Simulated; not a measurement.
The system is Re2C.

```
Re C
1.0
     2.85577    0.00000    0.00000
    -1.42789    2.47317    0.00000
     0.00000    0.00000    9.86286
Re C
4 2
Direct
  0.33333 0.66667 0.89165
  0.66667 0.33333 0.39165
  0.66667 0.33333 0.10835
  0.33333 0.66667 0.60835
  0.66667 0.33333 0.75000
  0.33333 0.66667 0.25000
```

The cell is a database's computed one.

```yaml
Program: an electronic-structure code
Task: single point
Functional: PBE
Potentials_or_basis: built-in PAW
Cutoff: "420 eV (not typed: the program's choice for these potentials)"
k_mesh: 11 × 11 × 3
Occupations: fermi-dirac, width 0.05 eV
Spin: no spin polarisation
```

On this cell: pressure 2.2 GPa; largest force 0.037 eV/Å; band gap on the k mesh none (metal or under the smearing width).

The same run follows on a disturbed copy (atoms moved at random, drawn with an rms of 0.05 Å):

```
Re C
1.0
     2.85577    0.00000    0.00000
    -1.42789    2.47317    0.00000
     0.00000    0.00000    9.86286
Re C
4 2
Direct
  0.33465 0.68127 0.89392
  0.65119 0.31074 0.38831
  0.66456 0.32123 0.11125
  0.33004 0.66849 0.60803
  0.65738 0.32748 0.75278
  0.33200 0.64426 0.25346
```

Question: What does the disturbed cell give?

Answer: The energy (extrapolated to zero smearing) moves by +16.6 meV/atom; pressure 3.1 GPa; largest force 1.653 eV/Å; band gap on the k mesh none (metal or under the smearing width).

Forces in eV/Å, atoms in the order of the input:
```
Re   0.145 -0.806 -0.122
Re   0.383  0.390  1.560
Re  -0.053  0.224 -0.733
Re  -0.060 -0.453  0.295
C    0.039  0.527 -0.383
C   -0.453  0.117 -0.617
```

Stress tensor (GPa, compression positive):
```
 1.43 -0.38  0.23
-0.38  3.02 -0.11
 0.23 -0.11  4.83
```

Cost: of two timed runs behind this (PBE single point; inputs of 6 atoms), the shorter took 2 s of wall time and the longer 27 s, on 2 threads of Arm Neoverse V2. Launch command: `dft run input.yaml --threads 2 --pin off --max-ram 5120MiB --backend cpu --events-out ev --progress --plain --runs-dir out`. The hosts were shared, so the times are rough. The program was a development build.
